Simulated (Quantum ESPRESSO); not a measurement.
# CrSBr (Pmmn) in Quantum ESPRESSO: notebook, part 2 of 2

Quantum ESPRESSO 7.5. The steps go on from the part before.

## (3) Band structure, LDA, collinear spin, ferromagnetic start

pw.in reads:

```
&CONTROL
  calculation = 'scf'
  prefix = 'pwscf'
  outdir = './tmp'
  pseudo_dir = './pseudo'
  tprnfor = .true.
  tstress = .true.
  disk_io = 'low'
/
&SYSTEM
  ibrav = 0
  celldm(1) = 8
  nat = 6
  ntyp = 3
  ecutwfc = 45
  ecutrho = 360
  nbnd = 40
  occupations = 'smearing'
  smearing = 'fd'
  degauss = 0.00367493
  nspin = 2
  starting_magnetization(1) = 0
  starting_magnetization(2) = 0.2143
  starting_magnetization(3) = 0
/
&ELECTRONS
  conv_thr = 1.2d-09
  electron_maxstep = 120
  mixing_beta = 0.3
/
ATOMIC_SPECIES
Br    79.9040 br_lda_v1.4.uspp.F.UPF
Cr    51.9961 cr_lda_v1.5.uspp.F.UPF
S     32.0600 s_lda_v1.4.uspp.F.UPF
CELL_PARAMETERS alat
  0.8363115576062   0.0000000000000   0.0000000000000
  0.0000000000000   1.1233174237334   0.0000000000000
  0.0000000000000   0.0000000000000   1.9828051400013
ATOMIC_POSITIONS crystal
Br     0.5000000000    0.5000000000    0.3340421400
Br     0.0000000000    0.0000000000    0.6659578600
Cr     0.0000000000    0.5000000000    0.1212566000
Cr     0.5000000000    0.0000000000    0.8787434000
S      0.0000000000    0.0000000000    0.0704985700
S      0.5000000000    0.5000000000    0.9295014300
K_POINTS automatic
8 6 3 0 0 0
```

bands.in reads:

```
&CONTROL
  calculation = 'bands'
  prefix = 'pwscf'
  outdir = './tmp'
  pseudo_dir = './pseudo'
  disk_io = 'low'
  verbosity = 'high'
/
&SYSTEM
  ibrav = 0
  celldm(1) = 8
  nat = 6
  ntyp = 3
  ecutwfc = 45
  ecutrho = 360
  nbnd = 40
  occupations = 'smearing'
  smearing = 'fd'
  degauss = 0.00367493
  nspin = 2
  starting_magnetization(1) = 0
  starting_magnetization(2) = 0.2143
  starting_magnetization(3) = 0
/
&ELECTRONS
  conv_thr = 1d-08
  electron_maxstep = 120
  mixing_beta = 0.3
  diago_full_acc = .true.
  startingwfc = 'random'
/
ATOMIC_SPECIES
Br    79.9040 br_lda_v1.4.uspp.F.UPF
Cr    51.9961 cr_lda_v1.5.uspp.F.UPF
S     32.0600 s_lda_v1.4.uspp.F.UPF
CELL_PARAMETERS alat
  0.8363115576062   0.0000000000000   0.0000000000000
  0.0000000000000   1.1233174237334   0.0000000000000
  0.0000000000000   0.0000000000000   1.9828051400013
ATOMIC_POSITIONS crystal
Br     0.5000000000    0.5000000000    0.3340421400
Br     0.0000000000    0.0000000000    0.6659578600
Cr     0.0000000000    0.5000000000    0.1212566000
Cr     0.5000000000    0.0000000000    0.8787434000
S      0.0000000000    0.0000000000    0.0704985700
S      0.5000000000    0.5000000000    0.9295014300
K_POINTS crystal
60
 0.0000000000  0.0000000000  0.0000000000 1
 0.0833333333  0.0000000000  0.0000000000 1
 0.1666666667  0.0000000000  0.0000000000 1
 0.2500000000  0.0000000000  0.0000000000 1
 0.3333333333  0.0000000000  0.0000000000 1
 0.4166666667  0.0000000000  0.0000000000 1
 0.5000000000  0.0000000000  0.0000000000 1
 0.5000000000  0.1250000000  0.0000000000 1
 0.5000000000  0.2500000000  0.0000000000 1
 0.5000000000  0.3750000000  0.0000000000 1
 0.5000000000  0.5000000000  0.0000000000 1
 0.4166666667  0.5000000000  0.0000000000 1
 0.3333333333  0.5000000000  0.0000000000 1
 0.2500000000  0.5000000000  0.0000000000 1
 0.1666666667  0.5000000000  0.0000000000 1
 0.0833333333  0.5000000000  0.0000000000 1
 0.0000000000  0.5000000000  0.0000000000 1
 0.0000000000  0.4000000000  0.0000000000 1
 0.0000000000  0.3000000000  0.0000000000 1
 0.0000000000  0.2000000000  0.0000000000 1
 0.0000000000  0.1000000000  0.0000000000 1
 0.0000000000  0.0000000000  0.0000000000 1
 0.0000000000  0.0000000000  0.2500000000 1
 0.0000000000  0.0000000000  0.5000000000 1
 0.0714285714  0.0000000000  0.5000000000 1
 0.1428571429  0.0000000000  0.5000000000 1
 0.2142857143  0.0000000000  0.5000000000 1
 0.2857142857  0.0000000000  0.5000000000 1
 0.3571428571  0.0000000000  0.5000000000 1
 0.4285714286  0.0000000000  0.5000000000 1
 0.5000000000  0.0000000000  0.5000000000 1
 0.5000000000  0.1000000000  0.5000000000 1
 0.5000000000  0.2000000000  0.5000000000 1
 0.5000000000  0.3000000000  0.5000000000 1
 0.5000000000  0.4000000000  0.5000000000 1
 0.5000000000  0.5000000000  0.5000000000 1
 0.4285714286  0.5000000000  0.5000000000 1
 0.3571428571  0.5000000000  0.5000000000 1
 0.2857142857  0.5000000000  0.5000000000 1
 0.2142857143  0.5000000000  0.5000000000 1
 0.1428571429  0.5000000000  0.5000000000 1
 0.0714285714  0.5000000000  0.5000000000 1
 0.0000000000  0.5000000000  0.5000000000 1
 0.0000000000  0.4166666667  0.5000000000 1
 0.0000000000  0.3333333333  0.5000000000 1
 0.0000000000  0.2500000000  0.5000000000 1
 0.0000000000  0.1666666667  0.5000000000 1
 0.0000000000  0.0833333333  0.5000000000 1
 0.0000000000  0.0000000000  0.5000000000 1
 0.0000000000  0.5000000000  0.0000000000 1
 0.0000000000  0.5000000000  0.1666666667 1
 0.0000000000  0.5000000000  0.3333333333 1
 0.0000000000  0.5000000000  0.5000000000 1
 0.5000000000  0.0000000000  0.5000000000 1
 0.5000000000  0.0000000000  0.2500000000 1
 0.5000000000  0.0000000000  0.0000000000 1
 0.5000000000  0.5000000000  0.0000000000 1
 0.5000000000  0.5000000000  0.1666666667 1
 0.5000000000  0.5000000000  0.3333333333 1
 0.5000000000  0.5000000000  0.5000000000 1
```

Potentials or basis: GBRV 1.5 LDA.

Started as:

```
$ OMP_NUM_THREADS=1 mpirun -n 2 pw.x -nk 2 -in pw.in > pw.out
$ OMP_NUM_THREADS=1 mpirun -n 2 pw.x -nk 2 -in bands.in > bands.out
```

It converged, with:

- Free energy: -6701.4246 eV
- Pressure: -5.2 GPa
- Largest force: 0.488 eV/Å
- Band gap on the k mesh: 0.12 eV, direct
- Band gap along the path: 0.07 eV, direct
- Net moment: 6.00 μB per cell
- Absolute moment: 6.57 μB per cell
- Site moments: Br +0.02; Cr +2.70; S -0.09 μB
- Valence electrons inside the program's atomic spheres: Br 4.74; Cr 11.87; S 4.08

Forces in eV/Å, atoms in the order of the input:
```
Br   0.000  0.000 -0.414
Br   0.000  0.000  0.414
Cr   0.000  0.000 -0.181
Cr   0.000  0.000  0.181
S    0.000  0.000 -0.488
S    0.000  0.000  0.488
```

Stress tensor (GPa, compression positive):
```
-5.57  0.00  0.00
 0.00 -5.34  0.00
 0.00  0.00 -4.73
```

Levels at the corners of the path, in eV from the valence-band top:
Spin up:
```
point  band 27  band 28  band 29  band 30  band 31  band 32  band 33  band 34
    Γ    -1.05    -0.91    -0.33    -0.19     0.19     0.27     1.55     1.68
    X    -0.86    -0.86    -0.56    -0.56     0.15     0.15     1.51     1.51
    S    -0.82    -0.82    -0.54    -0.54     1.67     1.67     2.14     2.14
    Y    -0.62    -0.62    -0.47    -0.47     1.86     1.86     2.11     2.11
    Γ    -1.05    -0.91    -0.33    -0.19     0.19     0.27     1.55     1.68
    Z    -1.05    -1.01    -0.54     0.00     0.07     0.38     1.63     1.65
    U    -0.86    -0.86    -0.54    -0.54     0.16     0.16     1.51     1.51
    R    -0.84    -0.84    -0.59    -0.59     1.57     1.57     2.06     2.06
    T    -0.63    -0.63    -0.57    -0.57     1.85     1.85     2.03     2.03
    Z    -1.05    -1.01    -0.54     0.00     0.07     0.38     1.63     1.65
    Y    -0.62    -0.62    -0.47    -0.47     1.86     1.86     2.11     2.11
    T    -0.63    -0.63    -0.57    -0.57     1.85     1.85     2.03     2.03
    U    -0.86    -0.86    -0.54    -0.54     0.16     0.16     1.51     1.51
    X    -0.86    -0.86    -0.56    -0.56     0.15     0.15     1.51     1.51
    S    -0.82    -0.82    -0.54    -0.54     1.67     1.67     2.14     2.14
    R    -0.84    -0.84    -0.59    -0.59     1.57     1.57     2.06     2.06
```
Spin down:
| point | band 22 | band 23 | band 24 | band 25 | band 26 | band 27 |
| --- | --- | --- | --- | --- | --- | --- |
| Γ | -1.38 | -0.86 | -0.79 | 0.74 | 0.82 | 0.97 |
| X | -2.23 | -1.99 | -1.99 | 1.03 | 1.03 | 1.64 |
| S | -2.72 | -2.06 | -2.06 | 1.31 | 1.31 | 1.80 |
| Y | -1.88 | -1.82 | -1.82 | 0.84 | 0.84 | 1.66 |
| Γ | -1.38 | -0.86 | -0.79 | 0.74 | 0.82 | 0.97 |
| Z | -2.07 | -0.95 | -0.85 | 0.79 | 0.82 | 0.96 |
| U | -2.24 | -2.00 | -2.00 | 1.07 | 1.07 | 1.61 |
| R | -2.85 | -1.97 | -1.97 | 1.28 | 1.28 | 1.73 |
| T | -1.87 | -1.28 | -1.28 | 0.83 | 0.83 | 1.65 |
| Z | -2.07 | -0.95 | -0.85 | 0.79 | 0.82 | 0.96 |
| Y | -1.88 | -1.82 | -1.82 | 0.84 | 0.84 | 1.66 |
| T | -1.87 | -1.28 | -1.28 | 0.83 | 0.83 | 1.65 |
| U | -2.24 | -2.00 | -2.00 | 1.07 | 1.07 | 1.61 |
| X | -2.23 | -1.99 | -1.99 | 1.03 | 1.03 | 1.64 |
| S | -2.72 | -2.06 | -2.06 | 1.31 | 1.31 | 1.80 |
| R | -2.85 | -1.97 | -1.97 | 1.28 | 1.28 | 1.73 |

Caveat: only a ferromagnetic start was run, and an antiferromagnetic order may lie lower in energy.

## (4) Against experiment

Step 2. Measured gap of CrSBr: 1.5 eV (quoted in “Large Exciton Binding Energy in the Bulk van der Waals Magnet CrSBr”, 2024, arxiv:2403.13897). This calculation gives 0.19 eV (-1.31 eV). So large a miss can be the level of theory's own, or it may mean another phase, state or a wrong row. Spin-orbit coupling on Br is left out. The value is that of PBEsol, without temperature or zero-point motion. Semilocal functionals fall short of measured gaps as a rule. The run's magnetic order (collinear spin, ferromagnetic start) needn't be the measured crystal's. The cell is a database's relaxed one, not the measured one, which moves gaps too.

Step 3. A measured gap of CrSBr is 1.5 eV (quoted in “Large Exciton Binding Energy in the Bulk van der Waals Magnet CrSBr”, 2024, arxiv:2403.13897); the calculated 0.07 eV misses it by -1.43 eV. So large a miss can be the level of theory's own, or it may mean another phase, state or a wrong row. Spin-orbit coupling on Br is left out. The value is that of LDA, without temperature or zero-point motion. Semilocal functionals fall short of measured gaps as a rule. The run's magnetic order (collinear spin, ferromagnetic start) needn't be the measured crystal's. The cell is a database's relaxed one, not the measured one, which moves gaps too.
